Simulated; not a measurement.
The calculation used DFT PBE, scalar-relativistic, plane waves, PAW, and for the lanthanide a 4f-in-core norm-conserving potential. All cells share a 690 eV cutoff and Γ-centred k meshes spaced at most about 0.3 Å⁻¹ (about 0.25 or finer for metals, 2π included). No spin polarisation.

These are static total energies at zero pressure.

Question: Order these relaxed structures of TmB₄ by energy, lowest first, with the energy over the lowest of them.
1.

```cif
data_structure
_symmetry_space_group_name_H-M 'I4/mmm'
_symmetry_Int_Tables_number 139
_cell_length_a 3.3307
_cell_length_b 3.3307
_cell_length_c 7.9147
_cell_angle_alpha 90.000
_cell_angle_beta 90.000
_cell_angle_gamma 90.000
_cell_volume 87.80
loop_
_atom_site_label
_atom_site_type_symbol
_atom_site_symmetry_multiplicity
_atom_site_Wyckoff_symbol
_atom_site_fract_x
_atom_site_fract_y
_atom_site_fract_z
_atom_site_occupancy
Tm1 Tm 2 a 0.00000 0.00000 0.00000 1
B1 B 4 e 0.50000 0.50000 0.13345 1
B2 B 4 d 0.50000 0.00000 0.25000 1
```

2.

```cif
data_structure
_symmetry_space_group_name_H-M 'R3m:H'
_symmetry_Int_Tables_number 160
_cell_length_a 4.8732
_cell_length_b 4.8732
_cell_length_c 6.9520
_cell_angle_alpha 90.000
_cell_angle_beta 90.000
_cell_angle_gamma 120.000
_cell_volume 142.98
loop_
_atom_site_label
_atom_site_type_symbol
_atom_site_symmetry_multiplicity
_atom_site_Wyckoff_symbol
_atom_site_fract_x
_atom_site_fract_y
_atom_site_fract_z
_atom_site_occupancy
Tm1 Tm 3 a 0.33333 0.66667 0.71246 1
B1 B 3 a 0.33333 0.66667 0.08233 1
B2 B 9 b 0.21712 0.78288 0.34659 1
```

Answer: 1 (0 meV/atom), 2 (16 meV/atom). Forms: cell 1 I4/mmm; cell 2 R3m. Counting B atoms around Tm (those within 1.25 times the shortest such distance or 1.15 times the sum of covalent radii, 1.27 where that leaves under three; a plus sign parts nearer from farther groups): cell 1 has Tm 16+2; cell 2 has Tm 16. Cell 1 and cell 2 both hold B–B nets. Origin: cell 1, invented; cell 2, invented, then shaken at random and relaxed again. The lowest form computed isn't among them: it has space group P4/mbm (No. 127), 9.9 Å³/atom, is reached from a Materials Project cell and lies 0.48 eV/atom below the best shown.

The k mesh leaves some 4 meV/atom of noise in the energy of each metallic cell. Cells relaxed within their symmetry can be saddle points. Some structure types and database cells were kept out of the candidates from the start, so a known form may be missing.

The lanthanide is trivalent by construction, without f bands, f moments or other valences.
